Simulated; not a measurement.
The system is InSe.

```
In Se
1.0
     2.00000    1.15470    8.44000
    -2.00000    1.15470    8.44000
     0.00000   -2.30940    8.44000
In Se
2 2
Direct
  0.88860 0.88860 0.88860
  0.00000 0.00000 0.00000
  0.17190 0.17190 0.17190
  0.38350 0.38350 0.38350
```

Base run:

```yaml
Program: an electronic-structure code
Functional: PBEsol
Potentials_or_basis: all-electron LAPW, scalar-relativistic
Cutoff: 251 eV
Density_cutoff: 1005 eV
Basis_error_allowed: 0.002 eV/atom
k_mesh: 8 × 8 × 8
Occupations: fermi-dirac, width 0.05 eV
Spin: no spin polarisation
```

Its results: band gap on the k mesh 0.35 eV, direct; pressure 0.2 GPa; largest force 0.300 eV/Å.

After a change of settings the same cell gave: band gap on the k mesh 0.22 eV, direct; pressure -1.5 GPa; largest force 0.237 eV/Å. Which change was it?
A. k mesh from 8 × 8 × 8 to 5 × 5 × 5; occupations from fermi-dirac, width 0.05 eV to fermi-dirac, width 0.03 eV
B. potentials or basis from all-electron LAPW, scalar-relativistic to all-electron PAW datasets made for the crystal
C. functional from PBEsol to LDA
D. basis error allowed from 0.002 eV/atom to 0.001 eV/atom

C.

LDA binds more tightly than PBEsol, so the same cell stands under less pressure.

Caveats: spin-orbit coupling is left out, which moves the levels of the heavy elements.

Not every run made on this cell is shown here.

Run times: 10 timed runs behind this (inputs of 4 atoms) took 21 s to 16 min of wall time each (median 91 s), on 2 threads of various Arm Neoverse and Intel Xeon processors. Of these: PBEsol single point (2 runs), 26 s to 1.7 min each; LDA band structure, 82 s; PBEsol band structure (5 runs), 21 to 94 s each. The times give a sense of scale, and aren't a controlled comparison. The hosts were shared, and the program was a development build.
